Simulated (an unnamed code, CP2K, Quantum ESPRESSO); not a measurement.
# TiAs: programs and potentials compared

```
As Ti
1.0
     3.68019    0.00000    0.00000
    -1.84009    3.18714    0.00000
     0.00000    0.00000    6.02367
As Ti
2 2
Cartesian
  0.0000 2.1248 1.5059
  1.8401 1.0624 4.5178
  0.0000 0.0000 0.0000
  0.0000 0.0000 3.0118
```

The cell is a database's computed one, not the measured one.

Alike in all runs: task band structure; functional LDA; k mesh 8 × 8 × 5; occupations fermi-dirac, width 0.05 eV; no spin polarisation; no spin-orbit coupling. LDA stands for any of its common fits. Pressure is positive in compression and, in plane waves, holds the error of the finite cutoff.

```
                                                         program and potentials  plane-wave cutoff (eV)         notes  pressure (GPa)
                                unnamed, all-electron LAPW, scalar-relativistic                       -             -           -6.74
CP2K, GTH_POTENTIALS As GTH-PADE-q5, Ti GTH-PADE-q12; TZVP-MOLOPT-PBE-GTH basis                       -  atomic basis           -6.44
                                                 Quantum ESPRESSO, GBRV 1.5 LDA                     612             -           -6.31
```

The pressure spans -6.74 (unnamed code, all-electron LAPW, scalar-relativistic) to -6.31 GPa (Quantum ESPRESSO, GBRV 1.5 LDA), with all-electron results at -6.74. Rows in atomic bases carry the error of their basis and grid, which can be large.

The functional is the same throughout but for its coding, so the spread measures potentials, basis and numerics; runs on potential files found faulty are left out.

All three runs put the TiAs cell under tension: at this volume, LDA would lower the energy by contracting the lattice. The likely reason is that the database cell was relaxed with a gradient-corrected functional. LDA typically overbinds, favouring shorter metal–pnictogen and metal–metal contacts, so a cell from such a functional is too large for it. The negative sign therefore probably reflects a mismatch between functional and geometry rather than an instability of the compound.

The differences between programs are small beside the shared tension, so the tendency to contract does not hinge on the treatment of the core. Both pseudopotential runs give slightly weaker tension than the all-electron one, but CP2K's closer match does not make its potentials the better ones, since errors from potential and basis may partly cancel. As a mean over directions, the pressure also leaves open whether the contraction would fall mainly along the hexagonal axis or within the basal plane.

Wall time with 4 atoms in the input: LDA band structure in the unnamed code, 39 s on 2 threads of AMD EPYC 7R43 (Zen 3). Time covers all that its run computed. The hosts were shared, and the unnamed code was a development build. Quantum ESPRESSO was version 7.5.
